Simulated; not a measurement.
# Energy ranking of Cs₂Se₃ structures

All numbers below come from an electronic-structure code, DFT PBE, scalar-relativistic, plane waves, PAW. Settings: cutoff 420 eV, Γ-centred meshes no coarser than 0.19 Å⁻¹ for metals and 0.3 Å⁻¹ for insulators (2π included), Gaussian smearing.

Temperature and zero-point effects are left out. The comparison covers the computed candidates alone. The k mesh leaves about 4 meV/atom of noise in metals. No run is spin-polarised.

```tsv
#	started from	space group	atoms	V (Å³/atom)	ΔE (meV/atom)	gap on mesh (eV)
1	database cell	Cmc2_1 (No. 36)	10	40.8	0	0.79
2	sites of a reported Mg3P2 cell	Pn-3m (No. 224)	10	51.8	875	0.00
```

The lowest structure: Space group Cmc2_1 (No. 36), orthorhombic, a = 8.121 Å, b = 11.771 Å, c = 8.526 Å. Around Cs on Wyckoff site a (2 atoms of the primitive cell) lie 7 Se at 3.63–3.83 Å and 1 Cs at 4.19 Å (next Se at 4.60 Å); Cs on Wyckoff site a (2 atoms of the primitive cell) is coordinated by 7 Se at 3.60–3.81 Å, 1 Se at 4.16 Å and 1 Cs at 4.19 Å (next Se at 4.68 Å); Se on Wyckoff site a (2 atoms of the primitive cell) has 2 Se at 2.40 Å; Se on Wyckoff site b (4 atoms of the primitive cell) has 1 Se at 2.40 Å. Its energy against the elements is -0.842 eV/atom. Formation energies are uncorrected and refer to the lowest elemental structures computed at the same level.

```cif
data_structure
_symmetry_space_group_name_H-M 'Cmc2_1'
_symmetry_Int_Tables_number 36
_cell_length_a 8.1212
_cell_length_b 11.7713
_cell_length_c 8.5257
_cell_angle_alpha 90.000
_cell_angle_beta 90.000
_cell_angle_gamma 90.000
_cell_volume 815.03
loop_
_atom_site_label
_atom_site_type_symbol
_atom_site_symmetry_multiplicity
_atom_site_Wyckoff_symbol
_atom_site_fract_x
_atom_site_fract_y
_atom_site_fract_z
_atom_site_occupancy
Cs1 Cs 4 a 0.50000 0.91587 0.31938 1
Cs2 Cs 4 a 0.50000 0.40129 0.04230 1
Se1 Se 4 a 0.50000 0.70589 0.00769 1
Se2 Se 8 b 0.23618 0.16126 0.16582 1
```

The second: Space group Pn-3m (No. 224), cubic, a = 8.029 Å. Cs has 6 Se at 3.48 Å; Se has 4 Cs at 3.48 Å and 4 Se at 4.01 Å.

Cost: 6 of the runs behind this took 4.6 s to 4.9 min of wall time each (median 94 s), on one thread of various Arm Neoverse and Intel Xeon processors (where recorded). Launch command of the longest: `dft run input.yaml --threads 1 --pin off --max-ram 2560MiB --backend cpu --events-out ev --progress --plain --runs-dir out`. Some hosts were shared, so the times are rough. The program was a development build.
